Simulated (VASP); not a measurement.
A run of VASP 6.6.1 is set up as follows.

INCAR

```
SYSTEM = K
PREC     = Accurate       ! precision mode
ENCUT    = 520            ! plane-wave cutoff, eV
EDIFF    = 1E-7           ! SCF threshold, eV
ISMEAR   = 1              ! smearing method
SIGMA    = 0.2            ! smearing width, eV
LREAL    = .False.        ! projectors in reciprocal space
LASPH    = .True.         ! aspherical terms in the spheres
NELM     = 80             ! most SCF steps
ALGO     = Normal         ! electronic algorithm
ISIF     = 2              ! what is computed and relaxed
LWAVE    = .False.        ! write WAVECAR
LCHARG   = .False.        ! write CHGCAR
ISPIN    = 2              ! spin polarisation
MAGMOM   = 0.5 -0.25      ! initial moments
LORBIT   = 11             ! projections on sites
GGA      = RP             ! functional
IVDW     = 11             ! dispersion correction
LHYPERFINE= .True.
```

File KPOINTS:

```
regular mesh
0
Gamma
  7 7 4
  0 0 0
```

POSCAR

```
K
1.0
    0.0000000000     -3.3918728200     -3.3918728200
   -3.3918728200      0.0000000000     -3.3918728200
    3.3918728200      3.3918728200     -6.7837456400
K
2
Cartesian
    0.0534345808     -0.0979593222     -6.6312742069
   -0.0534345808     -3.2939134978     -3.5443442531
```

Potentials or basis: VASP PAW PBE potentials, release 64 (K_sv).

Run with:

```bash
$ cat potpaw_PBE.64/K_sv/POTCAR > POTCAR
$ mpirun -np 1 vasp_std > vasp.out
```

**Question.** Predict the dispersion energy per atom.

**Answer.** -0.177 eV.

**Question.** Estimate the pressure.

**Answer.** -0.3 GPa.

**Question.** What does it give for the band gap on the k mesh?

**Answer.** None (metal or under the smearing width).

Stress tensor (GPa, compression positive):
```
-0.28  0.05 -0.04
 0.05 -0.22 -0.10
-0.04 -0.10 -0.31
```

Caveat: the PAW data sets were made with another functional, which shifts forces and pressure a little; pairwise dispersion overbinds metals, which lowers pressure and volume.

Timing: the VASP run behind this (2 atoms in its input) took 3.2 min (wall time) on one MPI rank of Intel Xeon 6975P-C (Granite Rapids). The host was shared with other jobs, which can slow a run.
